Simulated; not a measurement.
# InCl: the cost of one run

Computed with an electronic-structure code (DFT PBE+D3(BJ), scalar-relativistic, plane waves, PAW, unless a step's input says otherwise).

## 1. The system as given

It takes space group Cmc2_1 (No. 36, orthorhombic). The conventional cell has a = 4.411 Å, b = 12.440 Å, c = 4.544 Å, α = 90.00°, β = 90.00°, γ = 90.00°. In (site symmetry m) has 5 Cl at 2.87 to 3.26 Å as nearest neighbours. Cl (site symmetry m) is surrounded by 5 In at 2.87 to 3.26 Å.

Structure file:

```cif
data_structure
_symmetry_space_group_name_H-M 'P 1'
_symmetry_Int_Tables_number 1
_cell_length_a 6.5995
_cell_length_b 6.5995
_cell_length_c 4.5441
_cell_angle_alpha 90.000
_cell_angle_beta 90.000
_cell_angle_gamma 140.949
_cell_volume 124.69
loop_
_atom_site_label
_atom_site_type_symbol
_atom_site_fract_x
_atom_site_fract_y
_atom_site_fract_z
_atom_site_occupancy
In1 In 0.38638 0.61362 0.25010 1
In2 In 0.61362 0.38638 0.75010 1
Cl1 Cl 0.15554 0.84446 0.26590 1
Cl2 Cl 0.84446 0.15554 0.76590 1
```

The structure comes from the Materials Project (structure only).

## 2. Probe: one point at the start

The input, input.yaml:

```yaml
crystal:
  lattice:
    - [2.205718, -6.219938, 0.0]
    - [2.205718, 6.219938, 0.0]
    - [0.0, 0.0, 4.544146]
  atoms:
    - { symbol: In, position: [0.386379, 0.613621, 0.250097] }
    - { symbol: In, position: [0.613621, 0.386379, 0.750097] }
    - { symbol: Cl, position: [0.155539, 0.844461, 0.265903] }
    - { symbol: Cl, position: [0.844461, 0.155539, 0.765903] }
basis:
  ecutwfc: 420
kpoints:
  mp_grid: { grid: [4, 4, 4] }
hamiltonian:
  xc: pbe
  dispersion: d3bj
scf:
  occupations: { method: gaussian, width: 0.1 }
output:
  forces: true
  stress: true
  eigenvalues: true
```

The run is started by

```sh
$ dft run input.yaml --threads 4 --pin off --max-ram 5120MiB --backend cpu --events-out ev --progress --plain --runs-dir out
```

Q: Estimate wall time and peak memory on 4 threads of Arm Neoverse N1, shared host.

About 2.7 s, with a peak of 0.41 GiB.
